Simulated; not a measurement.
The system is B2W.

```
W B
1.0
     3.02000    0.00000    0.00000
    -1.51000    2.61540    0.00000
     0.00000    0.00000    3.05000
W B
1 2
Direct
  0.00000 0.00000 0.00000
  0.66667 0.33333 0.50000
  0.33333 0.66667 0.50000
```

| Property | Result |
| --- | --- |
| Program | unnamed code |
| Task | relaxation of cell and atoms |
| Functional | revPBE |
| Potentials or basis | built-in PAW |
| Cutoff | 420 eV (not typed: the program's choice for these potentials) |
| k mesh | 10 × 10 × 9 |
| Occupations | fermi-dirac, width 0.05 eV |
| Spin | no spin polarisation |

At the start: volume 8.03 Å³/atom.

Problem. Where does the relaxation end?

Solution. It ends after 10 steps and the volume is 8.95 Å³/atom (+11.4 %); space group P6/mmm (No. 191, to 0.05 Å).

Step by step:
| step | energy change (eV) | largest force (eV/Å) | volume (Å³) |
| --- | --- | --- | --- |
| 1 | 0.0000 | 0.0000 | 24.09 |
| 2 | -0.3329 | 0.0000 | 26.13 |
| 3 | -0.3657 | 0.0000 | 26.67 |
| 4 | -0.3777 | 0.0000 | 27.00 |
| 5 | -0.3819 | 0.0000 | 26.86 |
| 6 | -0.3820 | 0.0000 | 26.82 |
| 7 | -0.3821 | 0.0000 | 26.82 |
| 8 | -0.3889 | 0.0000 | 26.82 |
| 9 | -0.3889 | 0.0000 | 26.84 |
| 10 | -0.3890 | 0.0000 | 26.84 |

Final structure:
```
CELL_PARAMETERS angstrom
3.03840 0.00000 0.00000
-1.51920 2.63133 0.00000
0.00000 0.00000 3.35714
ATOMIC_POSITIONS crystal
W 0.00000 0.00000 0.00000
B 0.66667 0.33333 0.50000
B 0.33333 0.66667 0.50000
```

Caveat: the plane-wave basis is chosen anew once the cell has moved, so the energies of steps on either side of that aren't comparable; the volume moved by +11 % from the deposited cell, more than functionals usually miss; the PAW data sets come from PBE, with cores solved anew for the run's functional, which leaves a small shift of forces and pressure.

Time and hardware: a run of the revPBE cell relaxation behind this (3 atoms in its input) took 12 s of wall time on one thread of Intel Xeon at 2.3 GHz, with a peak memory of 0.35 GiB. The command was `dft run input.yaml --threads 1 --pin off --max-ram 3584MiB --backend cpu --events-out ev --progress --plain --runs-dir out`. The host was shared with other jobs. The program was a development build.
